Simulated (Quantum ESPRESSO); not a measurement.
Write the native input for Quantum ESPRESSO 7.5 that does the following.

```
Task                : single point
Functional          : PBE
Potentials or basis : SSSP 1.3 efficiency PBE
Cutoff              : 748 eV
Density cutoff      : 5987 eV
k mesh              : 9 × 9 × 4
Occupations         : fermi-dirac, width 0.05 eV
Spin                : no spin polarisation
Mixing beta         : 0.5
Most SCF iterations : 120
SCF threshold       : 6e-10 Ry
```

TaSeS:

```
Ta Se S
1.0
     3.43333    0.00000    0.00000
    -1.71666    2.97335    0.00000
     0.00000    0.00000    6.39995
Ta Se S
1 1 1
Direct
  0.00000 0.00000 0.01060
  0.66667 0.33333 0.74391
  0.33333 0.66667 0.24549
```

The cell comes from a database or a generator and needn't be the stable form of this composition.

These files were run (other wordings do the same):

pw.in

```
&CONTROL
  calculation = 'scf'
  prefix = 'pwscf'
  outdir = './tmp'
  pseudo_dir = './pseudo'
  tprnfor = .true.
  tstress = .true.
  disk_io = 'nowf'
/
&SYSTEM
  ibrav = 0
  nat = 3
  ntyp = 3
  ecutwfc = 55
  ecutrho = 440
  nbnd = 19
  occupations = 'smearing'
  smearing = 'fd'
  degauss = 0.00367493
/
&ELECTRONS
  conv_thr = 6d-10
  electron_maxstep = 120
  mixing_beta = 0.5
/
ATOMIC_SPECIES
Ta   180.9479 Ta_pbe_v1.uspp.F.UPF
Se    78.9710 Se_pbe_v1.uspp.F.UPF
S     32.0600 s_pbe_v1.4.uspp.F.UPF
CELL_PARAMETERS angstrom
   3.4333277683    0.0000000000    0.0000000000
  -1.7166638842    2.9733490669    0.0000000000
   0.0000000000    0.0000000000    6.3999500000
ATOMIC_POSITIONS crystal
Ta     0.0000000000    0.0000000000    0.0105970000
Se     0.6666666667    0.3333333333    0.7439080000
S      0.3333333333    0.6666666667    0.2454950000
K_POINTS automatic
9 9 4 0 0 0
```

Potentials or basis: SSSP 1.3 efficiency PBE.

Run with:

```sh
$ OMP_NUM_THREADS=1 pw.x -in pw.in > pw.out
```

It gave:

| Item | Value |
| --- | --- |
| Pressure | -0.4 GPa |
| Largest force | 0.166 eV/Å |
| Band gap on the k mesh | none (metal or under the smearing width) |

Caveat: this functional lacks dispersion, which binds the layers, so the pressure and a relaxed spacing across them are unreliable.

Wall time 56 s on 1 thread of Arm Neoverse V2 (shared host), peak memory 0.51 GiB.
